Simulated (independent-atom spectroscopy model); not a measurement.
## Nb₃Rh: photoelectron survey

Material: Nb₃Rh, density 9.471 g/cm³ (from a cell in the Crystallography Open Database). Simulated survey. Each area is atoms × Dirac-Hartree-Slater cross section × dipole angular factor (unpolarised light) × TPP-2M mean free path, with flat transmission and tabulated elemental binding energies, so there are no chemical shifts. The TPP-2M gap parameter is set to 0, which shortens the paths if the solid is an insulator. Listed are full shells bound by more than 14 eV, with kinetic energy above 150 eV and area above 1 % of the strongest (a doublet is listed only if both partners pass the cuts on binding and kinetic energy, and then whole if its stronger partner passes 1 %); Auger lines and the 2s levels of N, O and F are left out, and shallow levels are bands in real solids.

Input settings:

```yaml
task: "xps"
elements: ["Nb", "Rh"]
counts: [3, 1]
density: 9.471   # g/cm^3
photon_energy: 1253.6   # eV
source_analyser_angle: 54.7   # deg
valence_electrons: 24
tpp_gap_parameter: 0.0   # eV
```

Conditions: photon energy 1253.6 eV, 54.7° between source and analyser.

| binding energy (eV) | assignment | relative intensity |
| --- | --- | --- |
| 30.8 | Nb 4p3/2 | 15.0 |
| 32.6 | Nb 4p1/2 | 7.7 |
| 47.3 | Rh 4p3/2 | 7.4 |
| 50.5 | Rh 4p1/2 | 3.8 |
| 56.4 | Nb 4s | 7.4 |
| 81.4 | Rh 4s | 3.4 |
| 202.3 | Nb 3d5/2 | 100.0 |
| 205.0 | Nb 3d3/2 | 68.6 |
| 307.2 | Rh 3d5/2 | 51.8 |
| 311.9 | Rh 3d3/2 | 35.5 |
| 360.6 | Nb 3p3/2 | 85.6 |
| 376.1 | Nb 3p1/2 | 42.7 |
| 466.6 | Nb 3s | 30.3 |
| 496.5 | Rh 3p3/2 | 32.2 |
| 521.3 | Rh 3p1/2 | 15.6 |
| 628.1 | Rh 3s | 10.3 |
